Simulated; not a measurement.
Method: DFT, PBE, PAW with the program's default frozen-core files, scalar-relativistic.

Each compound is held at the geometry listed; prototypes and MP cells needn't be known phases (conventional cell, sites, settings):

Ga2O3: P-3m1, a = 3.02 Å, b = 3.02 Å, c = 7.52 Å, α = 90.00°, β = 90.00°, γ = 120.00°; Ga 2d (0.333 0.667 0.188), O 1a (0.000 0.000 0.000), O 2d (0.333 0.667 0.713); La2O3 type, relaxed by us; 11×11×7 k mesh, smearing 0.08 eV, no spin
La2SeO2: P-3m1, a = 4.07 Å, b = 4.07 Å, c = 7.12 Å, α = 90.00°, β = 90.00°, γ = 120.00°; La 2d (0.333 0.667 0.290), Se 1a (0.000 0.000 0.000), O 2d (0.333 0.667 0.620); COD 2310832, reported; 6×6×3 k mesh, smearing 0.03 eV, no spin
Cs2O: R-3m, a = 4.20 Å, b = 4.20 Å, c = 20.09 Å, α = 90.00°, β = 90.00°, γ = 120.00°; Cs 6c (0.333 0.667 0.925), O 3a (0.000 0.000 0.000); MP-relaxed cell mp-7988; 8×8×8 k mesh, smearing 0.01 eV, no spin
CaFeO2: P4/mmm, a = 3.89 Å, b = 3.89 Å, c = 3.35 Å, α = 90.00°, β = 90.00°, γ = 90.00°; Ca 1d (0.500 0.500 0.500), Fe 1a (0.000 0.000 0.000), O 2f (0.500 0.000 0.000); COD 4124115, reported; 9×9×10 k mesh, smearing 0.03 eV, cell moment 3.2 μB from parallel starts
CuO: C2/c, a = 4.68 Å, b = 3.42 Å, c = 5.13 Å, α = 90.00°, β = 99.54°, γ = 90.00°; Cu 4c (0.250 0.250 0.000), O 4e (0.500 0.918 0.250); COD 9014580, reported; 15×15×8 k mesh, smearing 0.08 eV, no spin
CaCuO2: P4/mmm, a = 3.90 Å, b = 3.90 Å, c = 3.21 Å, α = 90.00°, β = 90.00°, γ = 90.00°; Ca 1d (0.500 0.500 0.500), Cu 1a (0.000 0.000 0.000), O 2f (0.000 0.500 0.000); COD 1525980, maybe computed; 9×9×10 k mesh, smearing 0.08 eV, no spin

Semilocal functionals give too small gaps and can close them; gaps under 0.4 eV may also close off the mesh.

Spin–orbit coupling is left out, though it moves levels of the heavy atoms by tenths of an eV or more.

The table gives the Bader charge on O.

```csv
compound,charge,gap
"Ga2O3 (P-3m1, site a)",-1.31 e,2.56 eV
La2SeO2 (P-3m1),-1.32 e,2.41 eV
Cs2O (R-3m),-1.36 e,1.01 eV
CaFeO2 (P4/mmm),-1.28 e,none
"Ga2O3 (P-3m1, site d)",-1.20 e,2.56 eV
CuO (C2/c),-1.00 e,none
CaCuO2 (P4/mmm),-1.22 e,none
```

Run times: 6 timed runs behind this (inputs of 3 to 5 atoms) took 19 to 44 s of wall time each (median 26 s), on 1 to 2 threads of Intel Xeon 6975P-C (Granite Rapids), where recorded. Some hosts were shared, so the times are rough. The program was a development build.
